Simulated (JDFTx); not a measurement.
CaC2 under changes of volume

One of the cells (15.974 Å³/atom); the others are scaled copies at fixed shape and fractional positions:

```xyz
3
Lattice="-1.9343 1.9343 3.2021 1.9343 -1.9343 3.2021 1.9343 1.9343 -3.2021" Properties=species:S:1:pos:R:3 pbc="T T T"
Ca    0.0000    0.0000    0.0000
C     0.0000    0.0000    2.5752
C     0.0000    0.0000    3.8290
```

The cell comes from a database or a generator and needn't be the stable form of this composition.

```yaml
Program: JDFTx 1.7.0 (patched build)
Functional: PBE
Potentials_or_basis: PseudoDojo-SR-PBE-0.5-standard
Cutoff: 1116 eV
Density_cutoff: 8925 eV
k_mesh: 10 × 10 × 10
Occupations: fermi-dirac, width 0.05 eV
Spin: no spin polarisation
```

| volume (Å³/atom) | energy over the lowest point (meV/atom) | pressure (GPa) | gap on the mesh (eV) | largest force (eV/Å) |
| --- | --- | --- | --- | --- |
| 15.016 | 24.60 | 7.6 | 1.21 | 2.398 |
| 15.335 | 11.88 | 5.1 | 1.26 | 1.724 |
| 15.655 | 3.82 | 2.9 | 1.30 | 1.092 |
| 15.974 | 0.00 | 0.9 | 1.34 | 0.498 |
| 16.294 | 0.03 | -1.0 | 1.38 | 0.061 |
| 16.613 | 3.56 | -2.7 | 1.41 | 0.587 |
| 16.933 | ? | ? | ? | ? |

What does the run at 16.933 Å³/atom give?

Energy over the lowest point 10.28 meV/atom; pressure -4.2 GPa; gap on the mesh 1.45 eV; largest force 1.081 eV/Å.

Worked out: A Birch-Murnaghan fit of order 3 (a polynomial in V^(-2/3)) to the other rows has its minimum at 16.13 Å³/atom with B0 = V·E''(V) = 93 GPa and B' = 3.8 at fixed shape and positions, which overstates the stiffness. It gives 10.28 meV/atom at 16.933 Å³/atom, against the run's 10.28, and -dE/dV = -4.1 GPa, against -4.2. A straight line through the other rows of the gap, of slope 1.98 eV per unit of ln V, extrapolates to 1.45 eV, against the run's 1.45.

Energies are extrapolated to zero smearing.

Caveats: forces of over 1 eV/Å show positions far from the minimum, so gaps and moduli don't describe the material at rest (some runs).

A mesh can miss the band edges.

Time and hardware: 7 timed runs behind this (PBE equation of state; inputs of 3 atoms) needed 8.2 to 9.3 min of wall time each (median 8.7 min), on one thread of Arm Neoverse V2. Launch command: `jdftx -c 1 -i CaC2.in -o CaC2.out`. The hosts were shared with other jobs, which can slow a run.
